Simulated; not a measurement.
## Elastic constants of Pt (Fm-3m), step by step

```
CELL_PARAMETERS angstrom
0.00000 1.97086 1.97086
1.97086 0.00000 1.97086
1.97086 1.97086 0.00000
ATOMIC_POSITIONS crystal
Pt 0.00000 0.00000 0.00000
```

The conventional cell has a = 3.942 Å, b = 3.942 Å, c = 3.942 Å, α = 90.00°, β = 90.00°, γ = 90.00°. Around Pt (atom 1) lie 12 Pt at 2.79 Å.

Unless marked otherwise, the numbers come from r²SCAN, all-electron LAPW, scalar-relativistic. k mesh 22×22×22, strains of ±0.005, Fermi-Dirac smearing of 0.100 eV, basis error target 1 meV/atom. The cell was relaxed by PAW under this functional.

The cell is cubic and carries a residual pressure of 0.08 GPa at this level. Each strain component that symmetry leaves independent is applied at ±0.005, the ions relax wherever a strain frees them, and the stress (tension positive, GPa) is read. Shears are engineering strains, γ = 2ε.

```csv
strain,size,σxx,σyy,σzz,σyz,σxz,σxy
xx,-0.005,-1.7601,-1.2967,-1.2967,0.0000,0.0000,0.0000
xx,+0.005,1.5587,1.0981,1.0981,0.0000,0.0000,0.0000
yz,-0.005,-0.0673,-0.0902,-0.0902,-0.3655,0.0000,0.0000
yz,+0.005,-0.0673,-0.0902,-0.0902,0.3655,0.0000,0.0000
```

A central difference gives one constant, for example C11 ≈ (1.5587 − (-1.7601))/(0.01) = 331.9 GPa; the program then imposes the crystal's symmetry on the whole matrix.

Question: What are the independent elastic constants?

Answer: C11 = 331.9, C12 = 239.5, C44 = 73.1 GPa.

Question: Do they meet the Born conditions?

Answer: C11 − C12 = 92.4, C11 + 2C12 = 810.8 and C44 = 73.1 GPa must all be positive, so the crystal is elastically stable; that says nothing yet of its phonons.

Question: What moduli does a random aggregate of grains have?

Answer: B = (C11 + 2C12)/3 = 270.3 GPa. G_V = (C11 − C12 + 3C44)/5 = 62.3 and G_R = 5(C11 − C12)C44/(4C44 + 3(C11 − C12)) = 59.3, so G_H = 60.8 GPa. Then E = 9BG/(3B + G) = 169.7 GPa, ν = (3B − 2G)/(6B + 2G) = 0.395 and B/G = 4.44, on the ductile side of Pugh's 1.75 (a rule of thumb).

Question: With the density of 21.157 g/cm³, how fast does sound travel, and what Debye temperature follows?

Answer: 

```tsv
direction	slow (m/s)	middle (m/s)	fast (m/s)
[100]	1859	1859	3961
[110]	1478	1859	4118
[111]	1615	1615	4169
```

The mean of v⁻³ over directions and branches gives v_m = 1913 m/s and θ_D = (ħ/k_B) v_m (6π²n)^(1/3) = 229 K, n being atoms per volume. Young's modulus spans 131 to 201 GPa over directions, and the universal anisotropy index is 0.26.

Question: How far do the constants move if PAW replaces LAPW in the same cell?

Answer: 

```
constant  LAPW (GPa)  PAW (GPa)  difference
     C11       331.9      331.1        -0.8
     C12       239.5      239.2        -0.3
     C44        73.1       73.3         0.2
```

Keep in mind: responses of metals move with mesh and smearing; no spin-orbit coupling on heavy atoms; the frozen-core PAW files of the compared runs were fitted under PBE, their cores solved anew for this functional.

Cost: of two timed runs behind this (r2SCAN elastic-constant), the shorter needed 2.3 min of wall time and the longer 12 min, on one thread of Arm Neoverse V2. Launch command: `dft run input.yaml --threads 1 --pin off --max-ram 2560MiB --backend cpu --events-out ev --progress --plain --runs-dir out`. The hosts were shared, and the program was a development build.
